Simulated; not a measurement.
RbNa3Li12Si4O16, one structure, two calculations

Cell: a computed structure from the Materials Project (it need not be an observed phase).

Space group I4/m (No. 87); a = 10.9854, c = 6.3558 Å.

```csv
site,Wyckoff,site symmetry,x,y,z
Rb,2a,4/m..,0.0000,0.0000,0.0000
Na2,4d,-4..,0.0000,0.5000,0.7500
Na4,2b,4/m..,0.0000,0.0000,0.5000
Li5,8h,m..,0.4275,0.7863,0.5000
Li9,16i,1,0.2339,0.8924,0.7433
Si,8h,m..,0.2802,0.0748,0.5000
O21,16i,1,0.3033,0.4164,0.2166
O29,8h,m..,0.9352,0.6606,0.5000
O33,8h,m..,0.3921,0.1748,0.5000
```

One atom of each set is listed; the run and its k-mesh use a cell of 36 atoms with edges of 8.39, 8.39, 8.39 Å.

First run. Computed with an electronic-structure code: DFT, PBE, plane waves and PAW, scalar-relativistic, 420 eV cutoff, Γ-centred 4×4×4 k-points, Fermi–Dirac smearing 0.02 eV.

```json
{"site": "Rb", "V_zz (10²¹ V/m²)": "-1.31", "η": "0.00"}
{"site": "Na2", "V_zz (10²¹ V/m²)": "-0.38", "η": "0.00"}
{"site": "Na4", "V_zz (10²¹ V/m²)": "0.66", "η": "0.00"}
{"site": "Li5", "V_zz (10²¹ V/m²)": "0.089", "η": "0.49"}
{"site": "Li9", "V_zz (10²¹ V/m²)": "0.23", "η": "0.64"}
{"site": "Si", "V_zz (10²¹ V/m²)": "1.18", "η": "0.06"}
{"site": "O21", "V_zz (10²¹ V/m²)": "4.45", "η": "0.05"}
{"site": "O29", "V_zz (10²¹ V/m²)": "4.41", "η": "0.17"}
{"site": "O33", "V_zz (10²¹ V/m²)": "4.94", "η": "0.18"}
```

Second run. The same atoms and settings, except that the gradients are read without the response of the frozen cores to their surroundings (frozen_core: stored), which the first run includes.

Problem. Given the first result, estimate the second.

Solution. 

| site | V_zz | η | change of V_zz |
| --- | --- | --- | --- |
| Rb | -1.28 | 0.00 | +0.03 |
| Na2 | -0.37 | 0.00 | +0.01 |
| Na4 | 0.64 | 0.00 | -0.02 |
| Li5 | 0.089 | 0.49 | 0.00 |
| Li9 | 0.23 | 0.64 | 0.00 |
| Si | 1.08 | 0.08 | -0.10 |
| O21 | 4.59 | 0.05 | +0.14 |
| O29 | 4.55 | 0.17 | +0.14 |
| O33 | 5.09 | 0.18 | +0.15 |

The largest change of V_zz is on O33, from 4.94 to 5.09. In per cent, |V_zz| changes by -2 on Rb, -3 on Na, -8 on Si, +3 on O (all sites that start above 0.5).

Without spin–orbit coupling (the program notes it for Rb) the gradients can shift by some per cent, and by up to a factor of two, as the program warns.
For the first run: With these PAW files V_zz is typically within 2 to 3 % of all-electron values, but misses above 10 % occur on Li.

Of two timed runs behind this (inputs of 36 atoms), the shorter took 45 s of wall time and the longer 46 s, on one thread of AMD EPYC 9R14 (Zen 4). Launch command: `dft run input.yaml --threads 1 --pin off --max-ram 2560MiB --backend cpu --events-out ev --progress --plain --runs-dir out`. The hosts were shared with other jobs. The program was a development build.
